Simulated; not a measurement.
NiS (Millerite):

```
Ni S
1.0
     4.80950    2.77677    1.04997
    -4.80950    2.77677    1.04997
     0.00000   -5.55353    1.04997
Ni S
3 3
Cartesian
  1.2670 0.7315 0.2772
  0.0000 -1.4630 0.2772
  -1.2670 0.7315 0.2772
  -1.6218 -0.9363 1.9416
  0.0000 1.8727 1.9416
  1.6218 -0.9363 1.9416
```

| Property | Result |
| --- | --- |
| Program | unnamed code |
| Task | single point |
| Functional | PBEsol |
| Potentials or basis | all-electron LAPW, scalar-relativistic |
| Cutoff | 305 eV (chosen from the basis error) |
| Basis error allowed | 0.001 eV/atom |
| k mesh | 9 × 9 × 9 |
| Occupations | fermi-dirac, width 0.05 eV |
| Spin | collinear spin, ferromagnetic start |
| Starting moments | [1.0, 1.0, 1.0, 0.0, 0.0, 0.0] μB |

On this cell: pressure -7.9 GPa; largest force 0.181 eV/Å; net moment 0.00 μB per cell; band gap on the k mesh none (metal or under the smearing width).

The same run follows on a disturbed copy (atoms moved at random, drawn with an rms of 0.05 Å):

```xyz
6
Lattice="4.8095 2.7768 1.0500 -4.8095 2.7768 1.0500 0.0000 -5.5535 1.0500" Properties=species:S:1:pos:R:3 pbc="T T T"
Ni    1.2592    0.7918    0.2752
Ni   -0.0317   -1.4452    0.2972
Ni   -1.2902    0.7464    0.2517
S    -1.6224   -1.0011    1.9480
S     0.0039    1.8553    1.9516
S     1.6256   -0.9224    1.8980
```

**Question.** What does the disturbed cell give?

**Answer.** The energy (extrapolated to zero smearing) moves by +9.4 meV/atom; pressure -7.9 GPa; largest force 0.642 eV/Å; net moment 0.00 μB per cell; band gap on the k mesh none (metal or under the smearing width).

Forces in eV/Å, atoms in the order of the input:
```
Ni  -0.179 -0.612  0.017
Ni   0.232 -0.052 -0.163
Ni   0.156 -0.235 -0.003
S    0.313  0.559  0.037
S   -0.061  0.236 -0.139
S   -0.461  0.104  0.253
```

Stress tensor (GPa, compression positive):
```
-7.73 -0.20  0.43
-0.20 -8.09 -0.50
 0.43 -0.50 -7.77
```

Caveats: the starting moments weren't kept.

Cost: of two timed runs behind this (PBEsol single point; inputs of 6 atoms), the shorter took 2.4 min of wall time and the longer 12 min, on 4 threads of Intel Xeon Platinum 8259CL (Skylake/Cascade Lake). Launch command: `dft run input.yaml --threads 4 --pin off --max-ram 14336MiB --backend cpu --events-out ev --progress --plain --runs-dir out`. The hosts were shared, and the program was a development build.
